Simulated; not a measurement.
# SnSe2: the effect of functional

Crystal: SnSe2.

```xyz
3
Lattice="3.7854 0.0000 0.0000 -1.8927 3.2783 0.0000 0.0000 0.0000 6.0948" Properties=species:S:1:pos:R:3 pbc="T T T"
Sn    0.0000    0.0000    0.0000
Se    1.8927    1.0928    4.5772
Se    0.0000    2.1855    1.5176
```

The cell isn't the ideal one: volume scaled by 0.98.

Alike in all runs:

* Program: an electronic-structure code
* Task: single point
* Potentials or basis: all-electron LAPW, scalar-relativistic
* Cutoff: 244 eV (chosen from the basis error)
* Basis error allowed: 0.002 eV/atom
* k mesh: 8 × 8 × 5
* Occupations: fermi-dirac, width 0.05 eV
* Spin: no spin polarisation

```csv
functional,gap on the mesh (eV),pressure (GPa),largest force (eV/Å)
LDA,0.70,2.3,0.68
PBEsol,0.77,4.1,0.80
r2SCAN,?,?,?
```

**Question.** What does the run with functional r2SCAN give?

**Answer.** gap on the mesh 1.13 eV; pressure 5.3 GPa; largest force 0.73 eV/Å.

Caveats: spin-orbit coupling is left out, which moves the levels of the heavy elements; an odd mesh through Γ misses points on the zone boundary, where band edges often lie; this functional lacks dispersion, which binds the layers, so the pressure and a relaxed spacing across them are unreliable (some runs).

Wall time of the runs with 3 atoms in the input: LDA single point, 12 s; r2SCAN single point, 15 s; PBEsol single point, 16 s. They ran on 2 threads of Arm Neoverse V1. The times give a sense of scale, and aren't a controlled comparison. The hosts were shared, so the times are rough. The program was a development build.
